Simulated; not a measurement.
input.yaml

```yaml
crystal:
  lattice:
    - [2.9217712149, 0.0, 0.0]
    - [-1.4608856074, 2.5303280961, 0.0]
    - [0.0, 0.0, 24.9647693801]
  atoms:
    - { symbol: C, position: [0.6666666667, 0.3333333333, 0.3100309171] }
    - { symbol: W, position: [0.0, 0.0, 0.3538122176] }
    - { symbol: C, position: [0.6666666667, 0.3333333333, 0.4147580835] }
    - { symbol: W, position: [0.0, 0.0, 0.4698741349] }
    - { symbol: C, position: [0.6666666667, 0.3333333333, 0.5279102323] }
    - { symbol: W, position: [0.0, 0.0, 0.5842389585] }
    - { symbol: C, position: [0.6666666667, 0.3333333333, 0.6424962135] }
    - { symbol: W, position: [0.0, 0.0, 0.6968792426] }
basis:
  ecutwfc: 420
kpoints:
  mp_grid: { grid: [12, 12, 1] }
  band_path:
    path:
      - [0.5, 0, 0]
      - [0, 0, 0]
      - [0.3333333333333, 0.3333333333333, 0]
      - [0.5, 0, 0]
    npoints: 12
hamiltonian:
  xc: pbe
scf:
  occupations: { method: gaussian, width: 0.1 }
  n_extra_bands: 22
output:
  forces: true
  eigenvalues: true
  populations: true
  fatbands: true
  write_density: true
  write_potential: true
  elf: true
  volumetric_format: npy
efield:
  axis: 3
  dipole_correction: true
  ramp_width: 0.04
```

Launched with
```bash
dft run input.yaml --threads 2 --pin off --max-ram 5632MiB --backend cpu --events-out ev --progress --plain --runs-dir out
```

These are results of DFT PBE, scalar-relativistic, plane waves, PAW, not measurements.

Abridged output (iterations and final results):

```
SCF iter   1: F=—  HF=-42540.021423 eV  |F-HF|=—  |Δ(HF+E_count)|=         —  Δρ=1.09e-2  dr2=2.45e0  ethr=1.77e-3  p=0.086 e·Å  D=8.47e-2 V/Å  ΔV_dip=-2.11 eV  dr2_dipole=5.28e-1  V_vac-E_F(+/−)=5.02/7.13 eV  ⟨swp⟩=7.2  Hψ=5306  notcnv=0  defer=120
efield: sawtooth ramp at fractional position 0.9835 (placed from the atoms, in the widest stretch of the axis that holds none; the zero of the levels goes with the place), width 0.0400; the density the first Hamiltonian is built on has a dipole p = 0.086 e·Å; the dipole correction subtracts the counter field D = 8.47e-2 V/Å, which shifts the + side's vacuum level by -2.11 eV against the − side's; the planar-averaged density in the ramp window peaks in size at 1.3e-4 e/Å³
SCF iter   2: F=—  HF=-42540.485481 eV  |F-HF|=—  |Δ(HF+E_count)|=   4.64e-1  Δρ=2.25e-2  dr2=1.63e1  ethr=1.77e-3  p=-0.015 e·Å  D=-1.45e-2 V/Å  ΔV_dip=0.36 eV  dr2_dipole=7.62e0  V_vac-E_F(+/−)=5.18/4.81 eV  ⟨swp⟩=3.0  Hψ=1640  notcnv=0  defer=297  recentre
SCF iter   3: F=—  HF=-42539.929064 eV  |F-HF|=—  |Δ(HF+E_count)|=   5.56e-1  Δρ=4.26e-3  dr2=4.36e-1  ethr=1.77e-3  p=0.065 e·Å  D=6.41e-2 V/Å  ΔV_dip=-1.60 eV  dr2_dipole=1.40e-1  V_vac-E_F(+/−)=4.95/6.55 eV  ⟨swp⟩=2.7  Hψ=1600  notcnv=0  defer=203
SCF iter   4: F=—  HF=-42539.917824 eV  |F-HF|=—  |Δ(HF+E_count)|=   1.12e-2  Δρ=1.18e-3  dr2=3.98e-2  ethr=6.05e-4  p=0.050 e·Å  D=4.91e-2 V/Å  ΔV_dip=-1.23 eV  dr2_dipole=2.20e-2  V_vac-E_F(+/−)=4.98/6.20 eV  ⟨swp⟩=1.8  Hψ=1240  notcnv=0  defer=241
SCF iter   5: F=—  HF=-42539.915915 eV  |F-HF|=—  |Δ(HF+E_count)|=   1.91e-3  Δρ=6.07e-4  dr2=1.48e-2  ethr=5.53e-5  p=0.050 e·Å  D=4.88e-2 V/Å  ΔV_dip=-1.22 eV  dr2_dipole=1.02e-2  V_vac-E_F(+/−)=4.96/6.18 eV  ⟨swp⟩=1.9  Hψ=1115  notcnv=0  defer=244
SCF iter   6: F=—  HF=-42539.915665 eV  |F-HF|=—  |Δ(HF+E_count)|=   2.50e-4  Δρ=1.67e-4  dr2=5.57e-4  ethr=2.05e-5  p=0.050 e·Å  D=4.92e-2 V/Å  ΔV_dip=-1.23 eV  dr2_dipole=2.31e-4  V_vac-E_F(+/−)=4.95/6.18 eV  ⟨swp⟩=1.3  Hψ=828  notcnv=0  defer=244
SCF iter   7: F=—  HF=-42539.915644 eV  |F-HF|=—  |Δ(HF+E_count)|=   2.10e-5  Δρ=6.76e-5  dr2=1.99e-5  ethr=7.74e-7  p=0.050 e·Å  D=4.94e-2 V/Å  ΔV_dip=-1.23 eV  dr2_dipole=5.47e-6  V_vac-E_F(+/−)=4.95/6.18 eV  ⟨swp⟩=2.0  Hψ=1154  notcnv=0  defer=244
SCF iter   8: F=—  HF=-42539.915713 eV  |F-HF|=—  |Δ(HF+E_count)|=   6.98e-5  Δρ=3.46e-5  dr2=6.04e-6  ethr=2.77e-8  p=0.050 e·Å  D=4.94e-2 V/Å  ΔV_dip=-1.23 eV  dr2_dipole=2.16e-6  V_vac-E_F(+/−)=4.95/6.18 eV  ⟨swp⟩=2.3  Hψ=1402  notcnv=0  defer=259
SCF iter   9: F=—  HF=-42539.915714 eV  |F-HF|=—  |Δ(HF+E_count)|=   3.81e-7  Δρ=1.48e-5  dr2=2.01e-6  ethr=8.39e-9  p=0.050 e·Å  D=4.94e-2 V/Å  ΔV_dip=-1.23 eV  dr2_dipole=1.40e-7  V_vac-E_F(+/−)=4.95/6.18 eV  ⟨swp⟩=2.2  Hψ=1206  notcnv=0  defer=260
SCF iter  10: F=—  HF=-42539.915714 eV  |F-HF|=—  |Δ(HF+E_count)|=   3.37e-8  Δρ=6.05e-6  dr2=1.72e-7  ethr=2.79e-9  p=0.050 e·Å  D=4.94e-2 V/Å  ΔV_dip=-1.23 eV  dr2_dipole=5.42e-8  V_vac-E_F(+/−)=4.95/6.18 eV  ⟨swp⟩=2.3  Hψ=1194  notcnv=0  defer=263
   ...
SCF 1 converged in 12 iterations: F = -42539.915714 eV  dr2 = 1.75e-9
efield: sawtooth ramp at fractional position 0.9835 (kept from the solve that this one continues, or follows in the run), width 0.0400; the density the first Hamiltonian is built on has a dipole p = 0.050 e·Å; the dipole correction subtracts the counter field D = 4.94e-2 V/Å, which shifts the + side's vacuum level by -1.23 eV against the − side's; the planar-averaged density in the ramp window peaks in size at 1.6e-6 e/Å³
WARN: The output density's exchange-correlation potential varies sharply where the density is thin. Do not read a vacuum level from v_tot or v_xc, or from such a field of the output density. On a cell that repeats whose density bears no net charge and no dipole along the vacuum's axis use v_es (v_loc + v_h of the components); under efield.dipole_correction with no amplitude use v_es + v_field, which holds any external_charges[].barrier, or the levels of the report's work_function block, which leave it out; under a non-zero efield.amplitude the vacuum is tilted and has no level; on a cell that repeats and bears such a dipole with no correction it is tilted too, and efield.dipole_correction wi ...
SCF converged after 12 iterations
an eigenvalue changed by more than its tolerance at an iteration that met the thresholds in force, so the SCF went on 1 time: the last check found none over its tolerance
Free energy (F): -42539.915714 eV
Harris-Foulkes:  -42539.915714 eV  (|F-HF|=8.13e-9)
Internal energy: -42539.904961 eV  (E = F + TS)
E sigma→0 (E₀):  -42539.910337 eV
Entropy (-TS):   -0.010753 eV (-1.344 meV/atom)
Fermi energy:    6.295589 eV
Dipole field:    D = 0.049404 V/Å  (p = 0.050390 e·Å, saw-weighted, corrected)
Work function:   Φ+ = 4.9455 eV   Φ− = 6.1789 eV
Levels:          The Fermi level and band energies are counted from a zero that moves with the ramp; work functions are not
--- Per-component energies (eV) ---
  E_band       = -1258.418210
  E_kinetic    = 2155.639863
  E_local      = -82533.717004  (includes V_loc(G=0)·N_el)
  E_nonlocal   = 105.463074
  E_hartree    = 40366.394582
  E_xc         = -1260.504895
  E_vxc        = -1194.027592  (∫ρ·V_xc dr)
  E_paw        = -34644.257187  (= ΣΔE_a)
  E_vpaw       = -523.579809  (= ΣTr[D̂ρ^β])
  E_aug_tail   = -0.000183  (compensation charges beyond the density's cutoff)
  E_efield     = 0.001245  (sawtooth field / dipole correction)
  E_vefield    = -0.983300  (∫n·V_field dr)
  E_ewald      = 33271.075544
  E_smearing   = -0.010753  (= −TS)
--- Forces (eV/Å), atoms counted from 1 ---
  atom   1  C      0.00000000     0.00000000    -0.00422695
  atom   2  W      0.00000000     0.00000000    -0.00357850
  atom   3  C      0.00000000     0.00000000     0.01059450
  atom   4  W      0.00000000     0.00000000     0.00047323
  atom   5  C      0.00000000     0.00000000    -0.00629532
  atom   6  W      0.00000000     0.00000000     0.00384019
  atom   7  C      0.00000000     0.00000000     0.00248047
  atom   8  W      0.00000000     0.00000000    -0.00331396
--- Band table (eV; the first three rows of 19) ---
  k-point 0: bands = ["-67.8727", "-67.7278", "-67.6716", "-67.5758", "-32.4865", "-32.1735", "-31.9918", "-31.7954", "-31.7807", "-31.7807", "-31.6043", "-31.6043", "-31.5729", "-31.5729", "-31.5273", "-31.5273", "-7.9143", "-7.1739", "-5.8894", "-4.2694", "-1.5036", "0.2022", "1.2913", "1.8903", "2.7760", "2.7760", "3.0679", "3.0679", "3.6573", "3.6573", "4.2795", "4.2795", "5.3151", "5.8808", "5.8808", "6.3753", "6.5469", "6.5469", "7.3026", "7.6927", "7.6927", "8.6737", "8.9486", "8.9486", "9.7125", "10.9491", "11.0101", "11.0101", "11.8124", "11.8124", "12.0500", "12.0500", "12.2629", "12.6584", "12.8654", "13.1181", "13.1181", "13.3832"]
  k-point 1: bands = ["-67.8691", "-67.7243", "-67.6680", "-67.5720", "-32.4767", "-32.1646", "-31.9841", "-31.8336", "-31.7927", "-31.7879", "-31.6609", "-31.6260", "-31.6171", "-31.5850", "-31.5770", "-31.5387", "-7.7411", "-7.0187", "-5.7815", "-4.2396", "-1.3470", "0.2915", "1.4070", "1.9771", "2.5607", "2.7361", "2.9479", "3.1846", "3.3493", "3.6574", "4.0634", "4.1501", "5.2015", "5.6264", "5.8565", "5.9970", "6.0390", "6.5696", "7.2267", "7.6244", "8.2895", "8.8748", "8.9571", "9.4534", "9.8766", "10.9900", "11.1338", "11.3426", "11.7141", "11.8372", "11.9672", "12.0732", "12.4030", "12.7473", "13.1882", "13.2358", "13.3199", "13.9214"]
  k-point 2: bands = ["-67.8593", "-67.7149", "-67.6581", "-67.5616", "-32.4498", "-32.1406", "-31.9771", "-31.9617", "-31.8253", "-31.8183", "-31.7727", "-31.7584", "-31.7112", "-31.6519", "-31.6176", "-31.5699", "-7.2552", "-6.5950", "-5.5129", "-4.1852", "-0.9079", "0.4896", "1.4573", "1.6978", "2.2260", "2.5639", "2.8008", "3.3469", "3.4268", "3.5626", "3.5935", "3.9012", "4.6221", "4.9367", "5.2265", "5.5042", "6.5709", "6.8461", "7.2532", "7.5501", "8.5592", "8.6990", "9.6043", "9.8430", "10.4904", "11.1070", "11.4121", "11.6669", "11.8189", "11.8811", "12.1799", "12.4863", "12.6291", "13.0919", "13.4270", "13.6738", "14.4970", "14.9891"]
--- Löwdin populations: 8 sites ---
  site symbol       q [e]
     0      C      4.4009
     1      W     13.1229
     2      C      4.7433
     3      W     13.1912
     4      C      4.7300
     5      W     13.1995
     6      C      4.6891
     7      W     13.5334
  spilling = 0.005413 (of n_electrons = 72.000000)
```

Self-consistency was reached.

It took 42 s on 2 threads of Arm Neoverse V2, on a shared host, peak memory 0.59 GiB.

Spin-orbit coupling is left out, which matters for the bands of heavy elements.
